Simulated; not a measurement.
**Calculated 14N nuclear quadrupole resonance for PH₆NO₃**

Cell: a computed structure from the Materials Project (it need not be an observed phase).

Space group P2_1/c (No. 14); a = 6.3121, b = 8.2897, c = 8.9531 Å, β = 119.00°.

```csv
site,Wyckoff,site symmetry,x,y,z
H1,4e,1,0.8702,0.4551,0.6144
H5,4e,1,0.8315,0.7777,0.4618
H9,4e,1,0.3592,0.7696,0.6807
H13,4e,1,0.3491,0.8525,0.5014
H17,4e,1,0.2903,0.9659,0.6353
H21,4e,1,0.5759,0.9036,0.6952
P,4e,1,0.9417,0.6094,0.6895
N,4e,1,0.3961,0.8720,0.6284
O33,4e,1,0.7744,0.7316,0.5416
O37,4e,1,0.8633,0.6212,0.8256
O41,4e,1,0.2111,0.6300,0.7511
```

One atom of each set is listed.

Level of theory: DFT, PBE, plane waves and PAW, scalar-relativistic, 420 eV cutoff, Γ-centred 4×3×3 k-points, Fermi–Dirac smearing 0.02 eV.

14N: I = 1, Q = 20.44 mb (year-2017 value). Static lattice, zero field.

**Question.** The simulated lines lie at 0.209, 0.220, 0.429 MHz. What are |C_Q|, η and |V_zz| at N?

**Answer.** For I = 1 the lines are ν± = (3/4)|C_Q|(1 ± η/3) and ν₀ = |C_Q|η/2. Here |C_Q| = 0.432 MHz, η = 0.97 and |V_zz| = 0.87 × 10²¹ V/m². The calculation gives V_zz negative; the lines don't show the sign. The site has 4 H at 1.03–1.05 Å.

The run behind this (44 atoms in its input) took 62 s on one thread of Arm Neoverse V2. Launch command: `dft run input.yaml --threads 1 --pin off --max-ram 2560MiB --backend cpu --events-out ev --progress --plain --runs-dir out`. The host was shared with other jobs. The program was a development build.
